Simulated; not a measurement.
Cell and atoms are relaxed with the symmetry kept. Start:

```xyz
10
Lattice="6.3888 0.0000 0.0000 0.0000 3.2207 5.7231 0.0000 -3.2207 5.7231" Properties=species:S:1:pos:R:3 pbc="T T T"
Sn    1.0874   -1.1073    7.2237
Sn    5.3014    1.1073    7.2237
Sn    2.1070    2.1135    7.2237
Sn    4.2818   -2.1135    7.2237
Sn    2.1102   -2.1502    4.3221
Sn    4.2786    2.1502    4.3221
Sn    1.0842    1.0706    4.3221
Sn    5.3046   -1.0706    4.3221
Pd    0.0000    0.0000    0.0000
Pd    3.1944    0.0000    5.7231
```

These are results of an electronic-structure code, DFT PBE, scalar-relativistic, plane waves, PAW, not measurements.

Settings: cutoff 420 eV, Γ-centred mesh 6×6×6 on the computed 10-atom cell, Gaussian smearing of 0.10 eV; no spin polarisation.

**Question.** What does it relax to?

**Answer.** The volume rises by 1.37 Å³/atom to 24.92 Å³/atom, and the energy falls by 16.4 meV/atom. Final structure:
```cif
data_structure
_symmetry_space_group_name_H-M 'Ccce:1'
_symmetry_Int_Tables_number 68
_cell_length_a 6.5571
_cell_length_b 11.6556
_cell_length_c 6.5210
_cell_angle_alpha 90.000
_cell_angle_beta 90.000
_cell_angle_gamma 90.000
_cell_volume 498.38
loop_
_atom_site_label
_atom_site_type_symbol
_atom_site_symmetry_multiplicity
_atom_site_Wyckoff_symbol
_atom_site_fract_x
_atom_site_fract_y
_atom_site_fract_z
_atom_site_occupancy
Sn1 Sn 16 i 0.16921 0.12529 0.82955 1
Pd1 Pd 4 b 0.50000 0.00000 0.00000 1
```

Cost: 1 run of about 11 core-minutes, on Arm Neoverse V2 (shared hosts).